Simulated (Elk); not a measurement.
**Band table of RbBr, speed of light × 0.75**

```yaml
crystal:
  lattice:
    - [0.00000, 3.42700, 3.42700]
    - [3.42700, 0.00000, 3.42700]
    - [3.42700, 3.42700, 0.00000]
  atoms:
    - { symbol: Rb, position: [0.00000, 0.00000, 0.00000] }
    - { symbol: Br, position: [0.50000, 0.50000, 0.50000] }
```

The cell is entry 9008706 of the Crystallography Open Database, unrelaxed; the entry departs somewhat from later or room-temperature determinations.

Level of theory: DFT with PBE, scalar-relativistic, in Elk 11.2.3 (with local patches); a Γ-centred 8×8×8 k mesh, Fermi–Dirac smearing of 0.054 eV, R·Kmax = 7.5, lmax = 8, sphere radii Rb 2.86, Br 2.64 bohr, no spin polarisation. all-electron APW+lo with Dirac cores.

This run: speed of light scaled by 0.75.

The speed of light is scaled for the sake of the experiment; factors under 1 make relativity stronger than in nature.

The Elk basis is close to the shipped one, so empty levels can be off by a tenth of an eV or more.

Path points, in fractions of the reciprocal vectors: Γ (0.000, 0.000, 0.000), X (0.500, 0.000, 0.500), U (0.625, 0.250, 0.625), K (0.375, 0.375, 0.750), L (0.500, 0.500, 0.500), W (0.500, 0.250, 0.750). The distance column jumps between branches of the path. Levels in eV from the valence-band top; bands 7 to 14, counted from the lowest band of the run. The gap is 4.17 eV.

```
# k(1/Å) point b7 b8 b9 b10 b11 b12 b13 b14
0.000 Γ -12.81 -8.47 -8.47 -8.47 0.00 0.00 0.00 4.17
0.131 - -12.81 -8.48 -8.48 -8.47 -0.11 -0.01 -0.01 4.34
0.262 - -12.81 -8.49 -8.49 -8.46 -0.34 -0.04 -0.04 4.77
0.393 - -12.81 -8.50 -8.50 -8.47 -0.55 -0.08 -0.08 5.29
0.524 - -12.80 -8.52 -8.52 -8.51 -0.63 -0.11 -0.11 5.85
0.655 - -12.78 -8.57 -8.53 -8.53 -0.59 -0.14 -0.14 5.90
0.786 - -12.77 -8.63 -8.54 -8.54 -0.51 -0.15 -0.15 5.74
0.917 X -12.76 -8.65 -8.54 -8.54 -0.47 -0.16 -0.16 5.69
1.025 - -12.76 -8.65 -8.54 -8.54 -0.46 -0.21 -0.17 5.78
1.133 - -12.77 -8.64 -8.53 -8.53 -0.44 -0.33 -0.21 6.03
1.241 U -12.78 -8.62 -8.52 -8.51 -0.49 -0.41 -0.26 6.41
1.802 K -12.78 -8.62 -8.52 -8.51 -0.49 -0.41 -0.26 6.41
1.924 - -12.80 -8.60 -8.50 -8.49 -0.66 -0.36 -0.31 6.84
2.045 - -12.81 -8.57 -8.49 -8.47 -0.76 -0.33 -0.29 6.91
2.167 - -12.82 -8.54 -8.48 -8.46 -0.77 -0.32 -0.22 6.49
2.288 - -12.82 -8.52 -8.47 -8.46 -0.68 -0.27 -0.15 5.90
2.410 - -12.82 -8.50 -8.47 -8.46 -0.50 -0.19 -0.09 5.28
2.531 - -12.81 -8.49 -8.47 -8.47 -0.28 -0.10 -0.04 4.73
2.653 - -12.81 -8.48 -8.47 -8.47 -0.08 -0.03 -0.01 4.32
2.775 Γ -12.81 -8.47 -8.47 -8.47 0.00 0.00 0.00 4.17
2.907 - -12.81 -8.47 -8.47 -8.47 -0.09 -0.03 -0.03 4.35
3.039 - -12.82 -8.48 -8.48 -8.47 -0.31 -0.09 -0.09 4.83
3.171 - -12.82 -8.48 -8.48 -8.46 -0.57 -0.18 -0.18 5.49
3.304 - -12.83 -8.48 -8.48 -8.46 -0.79 -0.27 -0.27 6.15
3.436 - -12.83 -8.48 -8.48 -8.46 -0.94 -0.32 -0.32 6.62
3.568 L -12.83 -8.48 -8.48 -8.45 -0.99 -0.35 -0.35 6.79
3.676 - -12.83 -8.49 -8.48 -8.46 -0.96 -0.35 -0.34 6.81
3.784 - -12.82 -8.51 -8.50 -8.47 -0.88 -0.35 -0.33 6.89
3.893 - -12.81 -8.54 -8.53 -8.47 -0.77 -0.35 -0.32 6.98
4.001 - -12.79 -8.57 -8.57 -8.47 -0.64 -0.35 -0.32 7.07
4.109 - -12.78 -8.59 -8.59 -8.47 -0.54 -0.34 -0.33 7.13
4.217 W -12.78 -8.60 -8.60 -8.47 -0.49 -0.35 -0.35 7.15
4.331 - -12.78 -8.62 -8.58 -8.48 -0.44 -0.40 -0.28 6.55
4.446 - -12.77 -8.64 -8.56 -8.50 -0.44 -0.33 -0.22 6.09
4.560 - -12.76 -8.65 -8.55 -8.53 -0.46 -0.21 -0.17 5.79
4.675 X -12.76 -8.65 -8.54 -8.54 -0.47 -0.16 -0.16 5.69
```

The Elk run behind this (2 atoms in its input) took 29 s (wall time) on one thread of Arm Neoverse N1. Command: `OMP_NUM_THREADS=1 elk`. The host was shared, so the time is rough.
